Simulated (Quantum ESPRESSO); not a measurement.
# SiC (Moissanite 3C) (F-43m) in Quantum ESPRESSO: a series of runs

Runs on SiC (Moissanite 3C). Level: PBE. Tasks: dielectric tensor.

Program: Quantum ESPRESSO 7.5. These are calculated values, not measurements. Logs are shortened: lines on timing, memory, paths and dates and some standing lists are left out, and cuts for length are marked.

**What was measured.**

From “Infrared properties of SiC particles”, 1999, arxiv:astro-ph/9903031, for a bulk crystal of SiC: high-frequency dielectric constant 6.49.

The results are compared with them further down.

### Step 1. The structure

It takes space group F-43m (No. 216, cubic). The conventional cell has a = 4.358 Å, b = 4.358 Å, c = 4.358 Å, α = 90.00°, β = 90.00°, γ = 90.00°. Around Si (site symmetry -43m) lie 4 C at 1.89 Å. C (site symmetry -43m) is surrounded by 4 Si at 1.89 Å.

### Step 2. Dielectric tensor, PBE

pw.in

```
&CONTROL
  calculation = 'scf'
  prefix = 'pwscf'
  outdir = './tmp'
  pseudo_dir = './pseudo'
  tprnfor = .true.
  tstress = .true.
  disk_io = 'low'
/
&SYSTEM
  ibrav = 0
  nat = 2
  ntyp = 2
  ecutwfc = 45
  ecutrho = 360
  nbnd = 9
  occupations = 'smearing'
  smearing = 'fd'
  degauss = 0.00367493
/
&ELECTRONS
  conv_thr = 4d-10
  electron_maxstep = 120
  mixing_beta = 0.5
/
ATOMIC_SPECIES
Si    28.0850 si_pbe_v1.uspp.F.UPF
C     12.0110 c_pbe_v1.2.uspp.F.UPF
CELL_PARAMETERS bohr
   0.0000000000    4.1177132256    4.1177132256
   4.1177132256    0.0000000000    4.1177132256
   4.1177132256    4.1177132256    0.0000000000
ATOMIC_POSITIONS bohr
Si     0.0000000000    0.0000000000    0.0000000000
C      6.1765698383    6.1765698383    6.1765698383
K_POINTS automatic
4 4 4 1 1 1
```

scf2.in

```
&CONTROL
  calculation = 'scf'
  prefix = 'pwscf'
  outdir = './tmp'
  pseudo_dir = './pseudo'
  tprnfor = .true.
  tstress = .true.
  disk_io = 'low'
/
&SYSTEM
  ibrav = 0
  nat = 2
  ntyp = 2
  ecutwfc = 45
  ecutrho = 360
  nbnd = 9
  occupations = 'fixed'
/
&ELECTRONS
  conv_thr = 1d-13
  electron_maxstep = 120
  mixing_beta = 0.5
  startingpot = 'file'
  startingwfc = 'file'
/
ATOMIC_SPECIES
Si    28.0850 si_pbe_v1.uspp.F.UPF
C     12.0110 c_pbe_v1.2.uspp.F.UPF
CELL_PARAMETERS bohr
   0.0000000000    4.1177132256    4.1177132256
   4.1177132256    0.0000000000    4.1177132256
   4.1177132256    4.1177132256    0.0000000000
ATOMIC_POSITIONS bohr
Si     0.0000000000    0.0000000000    0.0000000000
C      6.1765698383    6.1765698383    6.1765698383
K_POINTS automatic
4 4 4 1 1 1
```

ph.in

```
dielectric of SiC
&INPUTPH
  prefix = 'pwscf'
  outdir = './tmp'
  tr2_ph = 1d-18
  fildyn = 'dyn'
  niter_ph = 90
  alpha_mix(1) = 0.7
  epsil = .true.
  trans = .false.
  zeu = .true.
/
0.0000000000 0.0000000000 0.0000000000
```

Potentials or basis: GBRV 1.5 PBE.

Started as:

```bash
> OMP_NUM_THREADS=1 pw.x -in pw.in > pw.out
> OMP_NUM_THREADS=1 pw.x -in scf2.in > scf2.out
> OMP_NUM_THREADS=1 ph.x -in ph.in > ph.out
```

pw.out:

```text
This program is part of the open-source Quantum ESPRESSO suite
     for quantum simulation of materials; please cite
         "P. Giannozzi et al., J. Phys.:Condens. Matter 21 395502 (2009);
         "P. Giannozzi et al., J. Phys.:Condens. Matter 29 465901 (2017);
         "P. Giannozzi et al., J. Chem. Phys. 152 154105 (2020);
     in publications or presentations arising from this work. More details at

     Message from routine setup:
     using ibrav=0 with symmetry is DISCOURAGED, use correct ibrav instead

     G-vector sticks info
     --------------------
     sticks:   dense  smooth     PW     G-vecs:    dense   smooth      PW
     Sum         847     421    139                16145     5769    1067

     Using Slab Decomposition

     bravais-lattice index     =            0
     lattice parameter (alat)  =       5.8233  a.u.
     unit-cell volume          =     139.6363 (a.u.)^3
     number of atoms/cell      =            2
     number of atomic types    =            2
     number of electrons       =         8.00
     number of Kohn-Sham states=            9
     kinetic-energy cutoff     =      45.0000  Ry
     charge density cutoff     =     360.0000  Ry
     scf convergence threshold =      4.0E-10
     mixing beta               =       0.5000
     number of iterations used =            8  plain     mixing
     Exchange-correlation= SLA  PW   PBE  PBE
                           (   1   4   3   4   0   0   0)

     celldm(1)=   5.823326  celldm(2)=   0.000000  celldm(3)=   0.000000
     celldm(4)=   0.000000  celldm(5)=   0.000000  celldm(6)=   0.000000

     crystal axes: (cart. coord. in units of alat)
               a(1) = (   0.000000   0.707107   0.707107 )
               a(2) = (   0.707107   0.000000   0.707107 )
               a(3) = (   0.707107   0.707107   0.000000 )

     reciprocal axes: (cart. coord. in units 2 pi/alat)
               b(1) = ( -0.707107  0.707107  0.707107 )
               b(2) = (  0.707107 -0.707107  0.707107 )
               b(3) = (  0.707107  0.707107 -0.707107 )

     PseudoPot. # 1 for Si read from file:
     si_pbe_v1.uspp.F.UPF
     Pseudo is Ultrasoft + core correction, Zval =  4.0
     Generated by new atomic code, or converted to UPF format
     Using radial grid of  899 points,  6 beta functions with:
                l(1) =   0
                l(2) =   0
                l(3) =   1
                l(4) =   1
                l(5) =   2
                l(6) =   2
     Q(r) pseudized with  8 coefficients,  rinner =    0.900   0.900   0.900
                                                       0.900   0.900

     PseudoPot. # 2 for C  read from file:
     c_pbe_v1.2.uspp.F.UPF
     Pseudo is Ultrasoft + core correction, Zval =  4.0
     Generated by new atomic code, or converted to UPF format
     Using radial grid of  721 points,  4 beta functions with:
                l(1) =   0
                l(2) =   0
                l(3) =   1
                l(4) =   1
     Q(r) pseudized with  8 coefficients,  rinner =    1.100   1.100   1.100

     atomic species   valence    mass     pseudopotential
     Si                4.00    28.08500     Si( 1.00)
     C                 4.00    12.01100     C ( 1.00)

     24 Sym. Ops. (no inversion) found

   Cartesian axes

     site n.     atom                  positions (alat units)
         1        Si     tau(   1) = (   0.0000000   0.0000000   0.0000000  )
         2        C      tau(   2) = (   1.0606602   1.0606602   1.0606602  )

     number of k points=    10  Fermi-Dirac smearing, width (Ry)=  0.0037
                       cart. coord. in units 2pi/alat
        k(    1) = (   0.0883883   0.0883883   0.0883883), wk =   0.0625000
        k(    2) = (   0.2651650   0.2651650  -0.0883883), wk =   0.1875000
        k(    3) = (  -0.2651650  -0.2651650   0.4419417), wk =   0.1875000
        k(    4) = (  -0.0883883  -0.0883883   0.2651650), wk =   0.1875000
        k(    5) = (   0.4419417   0.0883883   0.0883883), wk =   0.1875000
        k(    6) = (  -0.0883883  -0.4419417   0.6187184), wk =   0.3750000
        k(    7) = (   0.0883883  -0.2651650   0.4419417), wk =   0.3750000
        k(    8) = (  -0.6187184   0.0883883   0.0883883), wk =   0.1875000
        k(    9) = (   0.2651650   0.2651650   0.2651650), wk =   0.0625000
        k(   10) = (  -0.2651650  -0.2651650   0.7954951), wk =   0.1875000

     Dense  grid:    16145 G-vectors     FFT dimensions: (  36,  36,  36)

     Smooth grid:     5769 G-vectors     FFT dimensions: (  25,  25,  25)

     Initial potential from superposition of free atoms

     starting charge       7.9993, renormalised to       8.0000
     Starting wfcs are    8 randomized atomic wfcs +    1 random wfcs

     Self-consistent Calculation

     iteration #  1     ecut=    45.00 Ry     beta= 0.50
     Davidson diagonalization with overlap
     ethr =  1.00E-02,  avg # of iterations =  5.1

     total energy              =     -21.01150154 Ry
     estimated scf accuracy    <       0.43808630 Ry

     iteration #  2     ecut=    45.00 Ry     beta= 0.50
     Davidson diagonalization with overlap
     ethr =  5.48E-03,  avg # of iterations =  1.7

     total energy              =     -21.11393515 Ry
     estimated scf accuracy    <       0.02274531 Ry

     iteration #  3     ecut=    45.00 Ry     beta= 0.50
     Davidson diagonalization with overlap
     ethr =  2.84E-04,  avg # of iterations =  2.1
[... 22 lines left out ...]
     total energy              =     -21.11718338 Ry
     estimated scf accuracy    <       0.00000004 Ry

     iteration #  7     ecut=    45.00 Ry     beta= 0.50
     Davidson diagonalization with overlap
     ethr =  5.39E-10,  avg # of iterations =  3.0

     total energy              =     -21.11718340 Ry
     estimated scf accuracy    <       0.00000005 Ry

     iteration #  8     ecut=    45.00 Ry     beta= 0.50
     Davidson diagonalization with overlap
     ethr =  5.39E-10,  avg # of iterations =  1.7

     End of self-consistent calculation

          k = 0.0884 0.0884 0.0884 (   712 PWs)   bands (ev):

    -5.6325   7.9766   9.2570   9.2570  15.9378  17.1187  17.1187  17.2925
    22.7478

          k = 0.2652 0.2652-0.0884 (   720 PWs)   bands (ev):

    -4.0727   4.3331   7.1812   8.8756  15.9932  17.0498  17.4611  19.0149
    21.4852

          k =-0.2652-0.2652 0.4419 (   712 PWs)   bands (ev):

    -2.2969   1.3741   7.3129   7.9731  14.8301  16.6827  17.6541  20.2730
    23.9093

          k =-0.0884-0.0884 0.2652 (   705 PWs)   bands (ev):

    -4.8341   6.1512   8.2181   8.4691  15.1701  17.0748  18.1484  18.5397
    21.0491

          k = 0.4419 0.0884 0.0884 (   710 PWs)   bands (ev):

    -3.3085   4.3352   6.6553   7.1287  13.0525  15.7787  20.0439  20.5108
    22.8155

          k =-0.0884-0.4419 0.6187 (   713 PWs)   bands (ev):

    -1.1265   2.3279   4.4662   6.0640  13.8011  17.5504  19.2918  21.6495
    22.8216

          k = 0.0884-0.2652 0.4419 (   712 PWs)   bands (ev):

    -2.6659   2.9489   5.8625   7.5356  14.7695  17.0564  18.6566  19.9106
    22.8386

          k =-0.6187 0.0884 0.0884 (   714 PWs)   bands (ev):

    -1.3808   2.3578   5.3931   6.5045  11.7332  14.8779  22.3695  22.4183
    23.8079

          k = 0.2652 0.2652 0.2652 (   718 PWs)   bands (ev):

    -3.3869   2.4313   8.5237   8.5237  15.0417  16.9441  16.9441  19.4762
    24.5612

          k =-0.2652-0.2652 0.7955 (   710 PWs)   bands (ev):

    -1.6796   2.0372   4.8048   7.5781  13.8261  18.4264  19.2732  20.5985
    23.0987

     the Fermi energy is    10.4391 ev

!    total energy              =     -21.11718341 Ry
     estimated scf accuracy    <          1.4E-10 Ry
     smearing contrib. (-TS)   =      -0.00000000 Ry
     internal energy E=F+TS    =     -21.11718341 Ry

     The total energy is F=E-TS. E is the sum of the following terms:
     one-electron contribution =       5.59982438 Ry
     hartree contribution      =       2.33502331 Ry
     xc contribution           =      -8.12080933 Ry
     ewald contribution        =     -20.93122177 Ry

     convergence has been achieved in   8 iterations

     Forces acting on atoms (cartesian axes, Ry/au):

     atom    1 type  1   force =     0.00000000    0.00000000    0.00000000
     atom    2 type  2   force =    -0.00000000    0.00000000    0.00000000

     Total force =     0.000000     Total SCF correction =     0.000000

     Computing stress (Cartesian axis) and pressure

          total   stress  (Ry/bohr**3)                   (kbar)     P=       30.34
   0.00020625   0.00000000   0.00000000           30.34        0.00        0.00
   0.00000000   0.00020625   0.00000000            0.00       30.34        0.00
   0.00000000   0.00000000   0.00020625            0.00        0.00       30.34

=------------------------------------------------------------------------------=
   JOB DONE.
=------------------------------------------------------------------------------=
```

ph.out:

```text
This program is part of the open-source Quantum ESPRESSO suite
     for quantum simulation of materials; please cite
         "P. Giannozzi et al., J. Phys.:Condens. Matter 21 395502 (2009);
         "P. Giannozzi et al., J. Phys.:Condens. Matter 29 465901 (2017);
         "P. Giannozzi et al., J. Chem. Phys. 152 154105 (2020);
     in publications or presentations arising from this work. More details at

     IMPORTANT: XC functional enforced from input :
[... 171 lines left out ...]
      E*z (        0.00000       -0.00000       -2.72607 )

     INITIALIZATION:

     DIELECTRIC CONSTANT AND EFFECTIVE CHARGES:

      Additional routines

=------------------------------------------------------------------------------=
   JOB DONE.
=------------------------------------------------------------------------------=
```

Run time: 28 s. Hardware: 1 thread of Intel Xeon at 2.50GHz (Skylake/Cascade Lake), shared host; peak memory 0.09 GiB.

What came out:

- Free energy: -287.3139 eV
- Pressure: 3.0 GPa
- Electronic dielectric tensor (diagonal): 7.08
- Born charges (mean of the diagonal): Si +2.71; C -2.74 e

Levels at points of the mesh, in eV from the valence-band top:
```csv
k point,band 1,band 2,band 3,band 4,band 5,band 6,band 7,band 8
"(0.12, 0.12, 0.12)",-14.89,-1.28,0.00,0.00,6.68,7.86,7.86,8.04
```

Electronic dielectric tensor:
```
7.08 0.00 0.00
0.00 7.08 0.00
0.00 0.00 7.08
```

Born effective charge tensors (e):
atom 1, Si
```
2.71 0.00 0.00
0.00 2.71 0.00
0.00 0.00 2.71
```
atom 2, C
```
-2.74  0.00  0.00
 0.00 -2.74  0.00
 0.00  0.00 -2.74
```

Caveat: the k mesh is coarse (spacing up to 0.62 Å⁻¹), so the values aren't converged; the mesh is thin for the dielectric tensor, Born charges and intensities, which usually come out too large; the cell is more than 3 GPa from zero pressure, which shifts response properties.

### Step 3. Dielectric tensor, PBE

pw.in: that of step 2 with these lines changed.

```diff
@@ -36,2 +36,2 @@
 K_POINTS automatic
-4 4 4 1 1 1
+6 6 6 1 1 1
```

scf2.in: that of step 2 with these lines changed.

```diff
@@ -36,2 +36,2 @@
 K_POINTS automatic
-4 4 4 1 1 1
+6 6 6 1 1 1
```

ph.in is that of step 2.

Potentials or basis: GBRV 1.5 PBE.

Started as:

```bash
> OMP_NUM_THREADS=1 pw.x -in pw.in > pw.out
> OMP_NUM_THREADS=1 pw.x -in scf2.in > scf2.out
> OMP_NUM_THREADS=1 ph.x -in ph.in > ph.out
```

pw.out:

```text
This program is part of the open-source Quantum ESPRESSO suite
     for quantum simulation of materials; please cite
[... 9 lines left out ...]
     --------------------
     sticks:   dense  smooth     PW     G-vecs:    dense   smooth      PW
     Sum         847     421    139                16145     5769    1067

     Using Slab Decomposition

     bravais-lattice index     =            0
     lattice parameter (alat)  =       5.8233  a.u.
     unit-cell volume          =     139.6363 (a.u.)^3
     number of atoms/cell      =            2
     number of atomic types    =            2
     number of electrons       =         8.00
     number of Kohn-Sham states=            9
     kinetic-energy cutoff     =      45.0000  Ry
     charge density cutoff     =     360.0000  Ry
     scf convergence threshold =      4.0E-10
     mixing beta               =       0.5000
     number of iterations used =            8  plain     mixing
     Exchange-correlation= SLA  PW   PBE  PBE
                           (   1   4   3   4   0   0   0)

     celldm(1)=   5.823326  celldm(2)=   0.000000  celldm(3)=   0.000000
     celldm(4)=   0.000000  celldm(5)=   0.000000  celldm(6)=   0.000000

     crystal axes: (cart. coord. in units of alat)
               a(1) = (   0.000000   0.707107   0.707107 )
               a(2) = (   0.707107   0.000000   0.707107 )
               a(3) = (   0.707107   0.707107   0.000000 )

     reciprocal axes: (cart. coord. in units 2 pi/alat)
               b(1) = ( -0.707107  0.707107  0.707107 )
               b(2) = (  0.707107 -0.707107  0.707107 )
               b(3) = (  0.707107  0.707107 -0.707107 )

     PseudoPot. # 1 for Si read from file:
     si_pbe_v1.uspp.F.UPF
[... 67 lines left out ...]

     Smooth grid:     5769 G-vectors     FFT dimensions: (  25,  25,  25)

     Initial potential from superposition of free atoms

     starting charge       7.9993, renormalised to       8.0000
     Starting wfcs are    8 randomized atomic wfcs +    1 random wfcs

     Self-consistent Calculation

     iteration #  1     ecut=    45.00 Ry     beta= 0.50
     Davidson diagonalization with overlap
     ethr =  1.00E-02,  avg # of iterations =  5.0

     total energy              =     -21.01159662 Ry
     estimated scf accuracy    <       0.43789830 Ry
[... 43 lines left out ...]
     iteration #  8     ecut=    45.00 Ry     beta= 0.50
     Davidson diagonalization with overlap
     ethr =  2.85E-10,  avg # of iterations =  2.0

     End of self-consistent calculation

          k = 0.0589 0.0589 0.0589 (   718 PWs)   bands (ev):

    -5.8019   8.7319   9.3622   9.3622  15.9393  16.9196  16.9429  16.9429
    23.2206
[... 73 lines left out ...]
    -1.1599   2.0286   5.7905   6.3750  11.3006  14.2739  22.9979  23.0142
    23.9548

          k =-0.5303 0.1768-0.0589 (   714 PWs)   bands (ev):

    -2.1723   3.1491   5.5368   6.5440  13.0550  16.1305  19.7611  21.7863
    23.3604

          k =-0.4125 0.0589 0.0589 (   712 PWs)   bands (ev):
[... 51 lines left out ...]
    -2.0469   1.4504   6.3720   7.9445  14.6106  17.1936  18.0046  20.6279
    24.1444

     the Fermi energy is    10.3150 ev

!    total energy              =     -21.11725852 Ry
     estimated scf accuracy    <          4.5E-11 Ry
     smearing contrib. (-TS)   =      -0.00000000 Ry
     internal energy E=F+TS    =     -21.11725852 Ry

     The total energy is F=E-TS. E is the sum of the following terms:
     one-electron contribution =       5.60004466 Ry
     hartree contribution      =       2.33457972 Ry
     xc contribution           =      -8.12066113 Ry
     ewald contribution        =     -20.93122177 Ry

     convergence has been achieved in   8 iterations

     Forces acting on atoms (cartesian axes, Ry/au):

     atom    1 type  1   force =     0.00000000    0.00000000    0.00000000
     atom    2 type  2   force =    -0.00000000   -0.00000000    0.00000000

     Total force =     0.000000     Total SCF correction =     0.000000

     Computing stress (Cartesian axis) and pressure

          total   stress  (Ry/bohr**3)                   (kbar)     P=       30.26
   0.00020570  -0.00000000   0.00000000           30.26       -0.00        0.00
  -0.00000000   0.00020570  -0.00000000           -0.00       30.26       -0.00
   0.00000000  -0.00000000   0.00020570            0.00       -0.00       30.26

=------------------------------------------------------------------------------=
   JOB DONE.
=------------------------------------------------------------------------------=
```

scf2.out:

```text
This program is part of the open-source Quantum ESPRESSO suite
     for quantum simulation of materials; please cite
[... 9 lines left out ...]
     --------------------
     sticks:   dense  smooth     PW     G-vecs:    dense   smooth      PW
     Sum         847     421    139                16145     5769    1067
[... 298 lines left out ...]
   0.00020568   0.00000000   0.00000000           30.26        0.00        0.00
   0.00000000   0.00020568   0.00000000            0.00       30.26        0.00
   0.00000000   0.00000000   0.00020568            0.00        0.00       30.26

=------------------------------------------------------------------------------=
   JOB DONE.
=------------------------------------------------------------------------------=
```

ph.out:

```text
This program is part of the open-source Quantum ESPRESSO suite
     for quantum simulation of materials; please cite
         "P. Giannozzi et al., J. Phys.:Condens. Matter 21 395502 (2009);
         "P. Giannozzi et al., J. Phys.:Condens. Matter 29 465901 (2017);
         "P. Giannozzi et al., J. Chem. Phys. 152 154105 (2020);
     in publications or presentations arising from this work. More details at

     IMPORTANT: XC functional enforced from input :
[... 189 lines left out ...]
      E*z (        0.00000        0.00000       -2.71926 )

     INITIALIZATION:

     DIELECTRIC CONSTANT AND EFFECTIVE CHARGES:

      Additional routines

=------------------------------------------------------------------------------=
   JOB DONE.
=------------------------------------------------------------------------------=
```

Run time: 48 s. Hardware: 1 thread of Intel Xeon at 2.50GHz (Skylake/Cascade Lake), shared host; peak memory 0.1 GiB.

What came out:

* Free energy: -287.3149 eV
* Pressure: 3.0 GPa
* Electronic dielectric tensor (diagonal): 6.95
* Born charges (mean of the diagonal): Si +2.72; C -2.72 e

Electronic dielectric tensor:
```
6.95 0.00 0.00
0.00 6.95 0.00
0.00 0.00 6.95
```

Born effective charge tensors (e):
atom 1, Si
```
2.72 0.00 0.00
0.00 2.72 0.00
0.00 0.00 2.72
```
atom 2, C
```
-2.72  0.00  0.00
 0.00 -2.72  0.00
 0.00  0.00 -2.72
```

Caveat: the cell is more than 3 GPa from zero pressure, which shifts response properties.

[end of part 1 of 2]
